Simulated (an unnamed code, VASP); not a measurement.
Given: the input of a run of the unnamed code on Cu2O (Cuprite).

Contents of input.yaml:

```yaml
crystal:
  lattice:
    - [4.26, 0.0, 0.0]
    - [0.0, 4.26, 0.0]
    - [0.0, 0.0, 4.26]
  atoms:
    - { symbol: Cu, position: [0.75, 0.25, 0.75] }
    - { symbol: Cu, position: [0.75, 0.75, 0.25] }
    - { symbol: Cu, position: [0.25, 0.75, 0.75] }
    - { symbol: Cu, position: [0.25, 0.25, 0.25] }
    - { symbol: O, position: [0.5, 0.5, 0.5] }
    - { symbol: O, position: [0.0, 0.0, 0.0] }
hamiltonian:
  xc: pbe
  pseudopotentials: { kind: paw }
kpoints:
  mp_grid: { grid: [6, 6, 6] }
scf:
  occupations: { method: gaussian, width: 0.015 }
output:
  forces: true
  stress: true
  eigenvalues: true
```

Potentials or basis: unnamed-code PAW.

The run is started by

```sh
$ dft run input.yaml --threads 2 --pin off --max-ram 5632MiB --backend cpu --events-out ev --progress --plain --runs-dir out
```

Question: Set up the same calculation for VASP 6.6.1. Potentials there: VASP PAW PBE potentials, release 64 (Cu, O).

Answer: As run (the cutoff follows the program's own potentials):

Contents of INCAR:

```
  PREC = Accurate
  ENCUT = 520
  EDIFF = 1E-7
  ISMEAR = 0
  SIGMA = 0.015
  LREAL = F
  LASPH = T
  NELM = 60
  ALGO = Normal
  ISIF = 2
  LWAVE = F
  LCHARG = F
  GGA = PE
  NBANDS = 37
```

The input KPOINTS:

```
Automatic mesh
0
Gamma
  6 6 6
```

The input POSCAR:

```
Cu2O
1.0
    4.2600000000      0.0000000000      0.0000000000
    0.0000000000      4.2600000000      0.0000000000
    0.0000000000      0.0000000000      4.2600000000
Cu O
4 2
Direct
    0.7500000000      0.2500000000      0.7500000000
    0.7500000000      0.7500000000      0.2500000000
    0.2500000000      0.7500000000      0.7500000000
    0.2500000000      0.2500000000      0.2500000000
    0.5000000000      0.5000000000      0.5000000000
    0.0000000000      0.0000000000      0.0000000000
```

Potentials or basis: VASP PAW PBE potentials, release 64 (Cu, O).

The run is started by

```console
$ cat potpaw_PBE.64/Cu/POTCAR potpaw_PBE.64/O/POTCAR > POTCAR
$ mpirun -np 1 vasp_std > vasp.out
```

Both were run:

|  | VASP | unnamed code | unnamed code less VASP |
| --- | --- | --- | --- |
| gap on the k mesh at the Fermi level (eV) | 0.54 | 0.53 | -0.005 |
| least direct gap on the mesh (eV) | 0.54 | 0.53 | -0.005 |
| pressure (GPa) | 4.0 | 3.2 | -0.81 |

The two sets of potentials don't hold the same shells in valence.

Caveats: the pressure holds a Pulay correction of +0.4 GPa for the finite cutoff (unnamed code). A k mesh can miss the band edges.

How long it took:

|  | unnamed code | VASP |
| --- | --- | --- |
| wall time | 11 s | not given |
| run on | 2 threads | 1 core |
| processor | Intel Xeon at 2.5 GHz (Skylake/Cascade Lake) | Intel Xeon Platinum 8559C (Emerald Rapids) |
| launch command | `dft run input.yaml --threads 2 --pin off --max-ram 5632MiB --backend cpu --events-out ev --progress --plain --runs-dir out` | `mpirun -np 1 vasp_std > vasp.out` |

Each run was timed once on a host shared with other jobs, which can slow it. A time includes anything else that the run computed. The unnamed code was a development build.
